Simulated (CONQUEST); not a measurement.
Write the native input for CONQUEST 1.3 that does the following.

| Quantity | Value |
| --- | --- |
| Task | single point |
| Functional | LDA-VWN |
| Potentials or basis | PseudoDojo NC PBEsol, DZ, grid cutoff 120 Ha |
| k mesh | 5 × 5 × 4 |
| Occupations | fermi-dirac, width 0.027 eV |
| Spin | collinear spin, random start |
| Starting moments | [0.44, 0.15, 0.0, 0.0] μB |
| Solver | diagonalisation |
| SCF tolerance | 1e-06 |

LuP:

```
Lu P
1.0
     3.90586    0.00000    0.00000
     0.00000    3.90586    0.00000
     0.00000    0.00000    5.52371
Lu P
2 2
Direct
  0.46508 0.46504 0.48949
  0.96508 0.96504 0.98949
  0.01575 0.98544 0.51657
  0.51575 0.48544 0.01657
```

The cell comes from a database or a generator and needn't be the stable form of this composition.

The cell isn't the ideal one: atoms moved at random, drawn with an rms of 0.15 Å.

The input as run:

Conquest_input

```
IO.Title LuP
IO.Coordinates coords.dat
IO.FractionalAtomicCoords F
IO.Iprint 2
IO.Iprint_init 1
General.NumberOfSpecies 3
General.PseudopotentialType hamann
General.FunctionalType -1007
General.DifferentFunctional T
AtomMove.TypeOfRun static
AtomMove.FullStress T
Grid.GridCutoff 120
DM.SolutionMethod diagon
Diag.MPMesh T
Diag.GammaCentred T
Diag.MPMeshX 5
Diag.MPMeshY 5
Diag.MPMeshZ 4
Diag.kT 0.00099223
minE.SCTolerance 1e-6
SC.MaxIters 100
IO.AtomChargeOutput T
Spin.SpinPolarised T
Spin.FixSpin F
SC.LinearMixingFactor 0.3
SC.MaxPulay 8
IO.DumpChargeDensity T
%block ChemicalSpeciesLabel
1 174.970 Lu_1
2 174.970 Lu_2
3 30.970 P
%endblock
%block Lu_1
Atom.SpinNeUp 5.7200
Atom.SpinNeDn 5.2800
%endblock
%block Lu_2
Atom.SpinNeUp 5.5750
Atom.SpinNeDn 5.4250
%endblock
%block P
Atom.SpinNeUp 2.5000
Atom.SpinNeDn 2.5000
%endblock
```

coords.dat

```
    7.3809987080     0.0000000000     0.0000000000
    0.0000000000     7.3809987080     0.0000000000
    0.0000000000     0.0000000000    10.4383084781
4
  3.4327696411   3.4324817822   5.1094580553 1 T T T
  7.1232689952   7.1229811362  10.3286122943 2 T T T
  0.1162728726   7.2735313669   5.3921065722 3 T T T
  3.8067722267   3.5830320128   0.1729523332 3 T T T
```

Potentials or basis: PseudoDojo NC PBEsol, DZ, grid cutoff 120 Ha.

The run is started by

```sh
$ OMP_NUM_THREADS=1 Conquest
```

It gave:

```
Pressure               : -4.1 GPa
Largest force          : 1.281 eV/Å
Band gap on the k mesh : 0.16 eV
Net moment             : 0.00 μB per cell
Mulliken charges       : Lu +1.04; P -1.04 e
```

Caveat: the potentials were made for another functional, which shifts forces and pressure; the atomic basis is small; Mulliken charges move with the basis; spin-orbit coupling is left out, which moves the levels of the heavy elements; an odd mesh through Γ misses points on the zone boundary, where band edges often lie; the basis of atomic orbitals isn't converged, which shifts pressures, moduli and gaps.

It took 120 s on 1 thread of Intel(R) Xeon(R) Platinum 8375C CPU @ 2.90GHz (Ice Lake), on a shared host, peak memory 1 GiB.
